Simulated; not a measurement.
# Co3Mo (Pm-3m): further runs

One crystal, Co3Mo, is run at these levels: PBEsol; tasks: single point.

Program: an electronic-structure code. These are calculated values, not measurements. Logs are shortened: lines on timing, memory, paths and dates and some standing lists are left out, and cuts for length are marked.

## (1) Starting point

The structure is cubic, space group Pm-3m (No. 221). The conventional cell has a = 3.563 Å, b = 3.563 Å, c = 3.563 Å, α = 90.00°, β = 90.00°, γ = 90.00°. Mo (site symmetry m-3m) is surrounded by 12 Co at 2.52 Å. Co (site symmetry 4/mmm) has 4 Mo at 2.52 Å and 8 Co at 2.52 Å as nearest neighbours.

The cell comes from a database or a generator and needn't be the stable form of this composition.

## (2) Single point, PBEsol, collinear spin, program default start

input.yaml

```yaml
crystal:
  lattice:
    - [3.5626663367, 0.0, 0.0]
    - [0.0, 3.5626663367, 0.0]
    - [0.0, 0.0, 3.5626663367]
  atoms:
    - { symbol: Mo, position: [0.0, 0.0, 0.0] }
    - { symbol: Co, position: [0.0, 0.5, 0.5] }
    - { symbol: Co, position: [0.5, 0.0, 0.5] }
    - { symbol: Co, position: [0.5, 0.5, 0.0] }
hamiltonian:
  xc: pbesol
  pseudopotentials: { kind: paw }
magnetization:
  spin_polarized: true
  initial_magnetization: 0.0
  spin_locking: { lock_magnetization: hard }
kpoints:
  mp_grid: { grid: [6, 6, 6] }
scf:
  occupations: { method: fermi_dirac, width: 0.05 }
  lower_state_search: "off"
output:
  forces: true
  stress: true
  eigenvalues: true
```

Potentials or basis: built-in PAW.

On the command line:

```sh
dft run input.yaml --threads 2 --pin off --max-ram 5632MiB --backend cpu --events-out ev --progress --plain --runs-dir out
```

Standard output:

```text
Warning: output.stress: scf.convergence.dr2_threshold = 1e-7 eV (the SCF's general default) is looser than the 4e-10 eV advised for a printed stress (1e-10 eV for each atom of the cell: 4). What an SCF threshold leaves in a stress goes as its square root, and in the free energy as the threshold itself, and one threshold admits the most on a small cell: of the crystals measured, under no hybrid functional and no lock of the moments, on runs that ended without the residual-converged pass, on stresses that held no estimate of that error, the worst erred by over 100 MPa in a component at 1e-7 eV an atom and by under 5 at 1e-10. Set scf.convergence.dr2_threshold to 4e-10 eV or tighter. The threshold is an SCF's pass mark: one that does not reach it within its budget of iterations ends unconverged, or closes short of it on a stop that the run arms, and scf.convergence.dr2_threshold's page says what that costs each kind of run
Warning: RAYON_NUM_THREADS=2 ignored (pool sized by the plan → 2); use --threads N
Engine: dft, aarch64-unknown-linux-gnu
Pseudopotentials: kind: paw
Pseudopotential: Mo, paw, valence charge 14, recommended cutoff 420 eV (normal), Mo.paw
Pseudopotential: Co, paw, valence charge 17, recommended cutoff 420 eV (normal), Co.paw
Functional definition: PBEsol
  exchange = pbesol_x
  correlation = pbesol_c
Crystal: 4 atoms, lattice volume = 45.219 Å³
Basis set: ecut = 420 eV, 895 PW (Γ), exchange–correlation on 48×48×48 points (8 copies of the dense FFT grid, shifted against one another)
Bands: 39, of which v1, the nominal top of the filled ones, is band 33 counted from 1 (32 counted from 0)
Symmetry: 48 space group operations
Space group: Pm-3m (ITA 221), of the structure as read, at distance tolerance 3.6e-5 Å
k-points: 20 of 216
Non-local potential: Mo, projectors of the file, l = 0: 3, l = 1: 2, l = 2: 2, l = 3: 1
Non-local potential: Co, projectors of the file, l = 0: 3, l = 1: 2, l = 2: 3, l = 3: 1
PAW form: soft (Blöchl's): semilocal exchange-correlation on the pseudo side does not see the compensation charge
PAW frozen core: Mo, regenerated for the run's functional, and the local potential with it (the file was generated under x = pbe(κ = 0.804, μ = 0.2195149727645171), c = pbe(β = 0.06672455060314922))
PAW frozen core: Co, regenerated for the run's functional, and the local potential with it (the file was generated under x = pbe(κ = 0.804, μ = 0.2195149727645171), c = pbe(β = 0.06672455060314922))
PAW one-centre angular grid: Mo, 590 points (default); XC on 64 Gauss nodes
PAW one-centre angular grid: Co, 590 points (default); XC on 64 Gauss nodes
Initial density: superposition of atomic densities (chi_scale 0.1, normalization cell, long waves kept (reshape's long-wave potential 0.00 eV rms))
Initial wavefunctions: pseudopotential atomic-orbital guess
Functional: x = pbesol(κ = 0.804, μ = 0.12345679012345678), c = pbesol(β = 0.046)
SCF iter   1: F=—  HF=-20184.659410 eV  |F-HF|=—  |Δ(HF+E_count)|=         —  Δρ=1.44e-1 (↑1.44e-1 ↓1.44e-1)  dr2=5.52e1  dr2_m=0.00e0  M=0.000 μB ∫|m|=0.000 μB  β_m=0.30  ethr=3.10e-3  ⟨swp⟩=5.0  Hψ=2440  notcnv=0
preconditioner: auto → Kerker (q_TF=auto, 2.898 Å⁻¹)  [metal: Δε(μ)=0.039 eV  Ē_g=10.066 eV  σ=0.050 eV  W_gap=0.19  n_scr=18 (ndim 8)  ℏωp=34.5 eV  f_vac=0.000  D(μ)=4.80/eV (n_scr^D=80)]
spin=Collinear: Kerker preconditioning applied to the charge; magnetization (m = ρ↑ − ρ↓) channel mixes plain (no charge-response kernel on spin).
SCF iter   2: F=—  HF=-20178.910935 eV  |F-HF|=—  |Δ(HF+E_count)|=    5.75e0  Δρ=7.73e-2 (↑7.73e-2 ↓7.73e-2)  dr2=7.54e0  dr2_m=0.00e0  M=0.000 μB ∫|m|=0.000 μB  β_m=0.29  ethr=3.10e-3  ⟨swp⟩=3.0  Hψ=1777  notcnv=0  defer=26
SCF iter   3: F=—  HF=-20177.463824 eV  |F-HF|=—  |Δ(HF+E_count)|=    1.45e0  Δρ=3.69e-2 (↑3.69e-2 ↓3.69e-2)  dr2=4.21e0  dr2_m=0.00e0  M=0.000 μB ∫|m|=0.000 μB  β_m=0.42  ethr=3.10e-3  ⟨swp⟩=2.9  Hψ=1377  notcnv=0  defer=4
SCF iter   4: F=—  HF=-20176.840787 eV  |F-HF|=—  |Δ(HF+E_count)|=   6.23e-1  Δρ=3.98e-2 (↑3.98e-2 ↓3.98e-2)  dr2=3.11e0  dr2_m=0.00e0  M=0.000 μB ∫|m|=0.000 μB  β_m=0.71  ethr=3.10e-3  ⟨swp⟩=3.0  Hψ=1489  notcnv=0  defer=4
SCF iter   5: F=—  HF=-20176.889511 eV  |F-HF|=—  |Δ(HF+E_count)|=   4.87e-2  Δρ=2.88e-2 (↑2.88e-2 ↓2.88e-2)  dr2=2.34e0  dr2_m=0.00e0  M=0.000 μB ∫|m|=0.000 μB  β_m=0.59  ethr=3.10e-3  ⟨swp⟩=2.2  Hψ=1291  notcnv=0  defer=2
SCF iter   6: F=—  HF=-20176.815429 eV  |F-HF|=—  |Δ(HF+E_count)|=   7.41e-2  Δρ=2.50e-2 (↑2.50e-2 ↓2.50e-2)  dr2=1.69e0  dr2_m=0.00e0  M=0.000 μB ∫|m|=0.000 μB  β_m=0.79  ethr=3.10e-3  ⟨swp⟩=1.0  Hψ=786  notcnv=0  defer=2
SCF iter   7: F=—  HF=-20176.665346 eV  |F-HF|=—  |Δ(HF+E_count)|=   1.50e-1  Δρ=7.81e-3 (↑7.81e-3 ↓7.81e-3)  dr2=1.64e-1  dr2_m=0.00e0  M=0.000 μB ∫|m|=0.000 μB  β_m=0.79  ethr=2.60e-3  ⟨swp⟩=2.0  Hψ=959  notcnv=0  defer=2
SCF iter   8: F=—  HF=-20176.651217 eV  |F-HF|=—  |Δ(HF+E_count)|=   1.41e-2  Δρ=6.55e-4 (↑6.55e-4 ↓6.55e-4)  dr2=1.32e-3  dr2_m=0.00e0  M=0.000 μB ∫|m|=0.000 μB  β_m=0.84  ethr=2.52e-4  ⟨swp⟩=2.1  Hψ=1042  notcnv=0
SCF iter   9: F=—  HF=-20176.651394 eV  |F-HF|=—  |Δ(HF+E_count)|=   1.77e-4  Δρ=1.01e-4 (↑1.01e-4 ↓1.01e-4)  dr2=3.15e-5  dr2_m=0.00e0  M=0.000 μB ∫|m|=0.000 μB  β_m=0.82  ethr=2.04e-6  ⟨swp⟩=2.0  Hψ=1024  notcnv=0
SCF iter  10: F=—  HF=-20176.651411 eV  |F-HF|=—  |Δ(HF+E_count)|=   1.68e-5  Δρ=3.39e-5 (↑3.39e-5 ↓3.39e-5)  dr2=1.23e-6  dr2_m=0.00e0  M=0.000 μB ∫|m|=0.000 μB  β_m=0.91  ethr=4.85e-8  ⟨swp⟩=2.0  Hψ=907  notcnv=0
SCF iter  11: F=—  HF=-20176.651411 eV  |F-HF|=—  |Δ(HF+E_count)|=   7.70e-8  Δρ=1.24e-5 (↑1.24e-5 ↓1.24e-5)  dr2=1.57e-7  dr2_m=0.00e0  M=0.000 μB ∫|m|=0.000 μB  β_m=0.81  ethr=1.90e-9  ⟨swp⟩=2.0  Hψ=1066  notcnv=0
SCF iter  12: F=-20176.651411 eV  HF=-20176.651411 eV  |F-HF|=2.78e-8  |Δ(HF+E_count)|=   1.78e-8  Δρ=5.28e-6 (↑5.28e-6 ↓5.28e-6)  dr2=3.65e-8  dr2_m=0.00e0  M=0.000 μB ∫|m|=0.000 μB  ethr=1.54e-10  ⟨swp⟩=3.5  Hψ=2193  notcnv=0
SCF 1 converged in 12 iterations: F = -20176.651411 eV  dr2 = 3.65e-8
SCF converged after 12 iterations
Stability checked in part: among states of this total moment the steps that led to this state did not find it unstable. No probe was made; neither looks for a lower state of another moment (fixed_total_moment; see scf.lower_state_search)
Magnetization: 0.0000 μB (32.5000 up, 32.5000 down)
Absolute magnetization: 0.0000 μB (∫|ρ↑−ρ↓|)
Spin contamination: 0.0000 ħ² per cell (⟨S²⟩ above its minimum at these occupations)
Per-site moments (μB) at R_I (Å): [(0.0, 1.0391640293865623), (0.0, 1.0391640293865623), (0.0, 1.0391640293865623), (0.0, 1.0391640293865623)]
Free energy (F): -20176.651411 eV
Harris-Foulkes:  -20176.651411 eV  (|F-HF|=2.78e-8)
Internal energy: -20176.616916 eV  (E = F + TS)
E sigma→0 (E₀):  -20176.634163 eV
Entropy (-TS):   -0.034495 eV (-8.624 meV/atom)
Fermi energy:    20.819604 (↑ 20.819604, ↓ 20.819604) eV
--- Per-component energies (eV) ---
  E_band       = -685.742162
  E_kinetic    = 1812.656800
  E_local      = -9307.340142  (includes V_loc(G=0)·N_el)
  E_nonlocal   = 1507.064419
  E_hartree    = 3877.259968
  E_xc         = -659.243095
  E_vxc        = -846.810454  (∫ρ·V_xc dr)
  E_paw        = -7590.255861  (= ΣΔE_a)
  E_vpaw       = -1605.849236  (= ΣTr[D̂ρ^β])
  E_aug_tail   = 0.000205  (compensation charges beyond the density's cutoff)
  E_ewald      = -9817.533765
  E_core_change = 0.774557  (= ΣΔE_core)
  E_smearing   = -0.034495  (= −TS)
  E_closure    = 0.000000  (closes the sum)
  Σ components = -20176.651411   (vs F -20176.651411, Δ=0.00e0)
--- Forces (eV/Å), atoms counted from 1 ---
  atom   1  Mo    -0.00000000    -0.00000000     0.00000000
  atom   2  Co     0.00000000     0.00000000    -0.00000000
  atom   3  Co     0.00000000    -0.00000000    -0.00000000
  atom   4  Co     0.00000000    -0.00000000    -0.00000000
  max |Σ_I F_I| component: 3.95e-28 eV/Å
--- Stress (GPa, compression-positive) ---
       -5.057555       0.000000       0.000000
       -0.000000      -5.057555      -0.000000
        0.000000      -0.000000      -5.057555
  P = ⅓ Tr σ = -5.0576 GPa (-50.576 kbar)
--- Band table (eV; the first three rows and the last of 40) ---
  k-point 0 ↑: bands = ["-73.9514", "-73.9031", "-73.9031", "-40.5121", "-37.4546", "-37.4546", "-37.4546", "-37.3683", "-37.3683", "-37.3683", "-37.2136", "-37.2136", "-37.2136", "-14.6068", "-14.6068", "-14.6068", "11.9842", "14.9607", "14.9607", "16.2387", "16.2387", "16.2387", "16.4843", "18.8795", "18.8795", "18.8795", "20.3083", "20.3083", "20.8523", "21.1753", "21.1753", "21.1753", "22.4507", "22.4507", "23.5259", "23.5259", "23.5259", "23.7000", "23.7000"]
  k-point 1 ↑: bands = ["-73.9485", "-73.9060", "-73.9031", "-40.5141", "-37.4474", "-37.4474", "-37.4412", "-37.3705", "-37.3705", "-37.3689", "-37.2243", "-37.2183", "-37.2183", "-14.6311", "-14.6081", "-14.6081", "12.3807", "15.1880", "15.2144", "16.3879", "16.4305", "16.4305", "16.6228", "18.6914", "19.0117", "19.0117", "20.1447", "20.3480", "20.5135", "20.5135", "20.6917", "21.1758", "21.7036", "22.2337", "22.2337", "22.2402", "23.1127", "23.4930", "25.5432"]
  k-point 2 ↑: bands = ["-73.9410", "-73.9132", "-73.9030", "-40.5181", "-37.4298", "-37.4298", "-37.4091", "-37.3778", "-37.3778", "-37.3703", "-37.2509", "-37.2283", "-37.2283", "-14.6795", "-14.6107", "-14.6107", "13.4620", "15.5697", "15.7336", "16.7976", "16.9883", "16.9911", "16.9911", "18.2022", "19.2001", "19.2001", "19.4158", "19.4158", "19.6956", "20.1765", "20.1802", "20.4819", "21.1766", "21.2239", "21.2239", "21.8532", "22.2631", "23.4323", "27.7700"]
  k-point 19 ↓: bands = ["-73.9190", "-73.9190", "-73.9190", "-40.5005", "-37.4759", "-37.4759", "-37.4759", "-37.4374", "-37.2994", "-37.2994", "-37.2994", "-37.1838", "-37.1838", "-14.6641", "-14.6641", "-14.6641", "15.1678", "15.1678", "15.1678", "16.5635", "18.7261", "18.7261", "18.7261", "18.7545", "18.7545", "18.9173", "18.9173", "18.9173", "20.2173", "20.9283", "20.9283", "20.9283", "21.2914", "21.2914", "21.2914", "22.2255", "22.2255", "22.2255", "22.8972"]
```

It took 1.6 s on 2 threads of Arm Neoverse V1, shared host; peak memory 0.34 GiB.

What came out:

```
Free energy     : -20176.6514 eV
Pressure        : -5.1 GPa
Net moment      : 0.00 μB per cell
Absolute moment : 0.00 μB per cell
```

Caveat: the total moment is fixed, so each spin has its own Fermi level; the PAW data sets come from PBE, with cores solved anew for the run's functional, which leaves a small shift of forces and pressure; the thresholds are loose for stress.

[end of part 1 of 2]
